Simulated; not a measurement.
**SiH₆N₂F₄: N-14 nuclear quadrupole resonance**

Cell: a computed structure from the Materials Project (it need not be an observed phase).

```cif
data_SiH6N2F4
_symmetry_space_group_name_H-M 'P2_1/c'
_symmetry_Int_Tables_number 14
_cell_length_a 5.1186
_cell_length_b 7.2194
_cell_length_c 6.8996
_cell_angle_alpha 90.000
_cell_angle_beta 92.115
_cell_angle_gamma 90.000
loop_
_atom_site_label
_atom_site_type_symbol
_atom_site_symmetry_multiplicity
_atom_site_Wyckoff_symbol
_atom_site_fract_x
_atom_site_fract_y
_atom_site_fract_z
Si Si 2 a 0.0000 0.5000 0.5000
H3 H 4 e 0.5849 0.4863 0.3034
H7 H 4 e 0.8213 0.5687 0.1701
H11 H 4 e 0.8005 0.3411 0.2103
N N 4 e 0.7789 0.4697 0.2719
F19 F 4 e 0.8909 0.7222 0.5166
F23 F 4 e 0.2479 0.5751 0.3582
```

One atom of each set is listed.

Computed with an electronic-structure code: DFT, r2SCAN, plane waves and PAW, scalar-relativistic, 500 eV cutoff, Γ-centred 4×3×3 k-points, Fermi–Dirac smearing 0.02 eV.

N-14: I = 1, Q = 20.44 mb (year-2017 value). Static lattice, zero field.

Task: Predict the zero-field N-14 lines of each site.

Result: For I = 1 the lines are ν± = (3/4)|C_Q|(1 ± η/3) and ν₀ = |C_Q|η/2.

| site | atoms | V_zz (10²¹ V/m²) | C_Q (MHz) | η | line frequencies (MHz) |
| --- | --- | --- | --- | --- | --- |
| N | 4 | -3.20 | -1.58 | 0.02 | 0.0172, 1.18, 1.19 |

The largest force is 0.6 eV/Å, so the atoms aren't at the calculated equilibrium and relaxing them would move these values.

Cost: the run behind this (26 atoms in its input) took 45 s of wall time on one thread of Arm Neoverse V2. Command: `dft run input.yaml --threads 1 --pin off --max-ram 2560MiB --backend cpu --events-out ev --progress --plain --runs-dir out`. The host was shared, so the time is rough. The program was a development build.
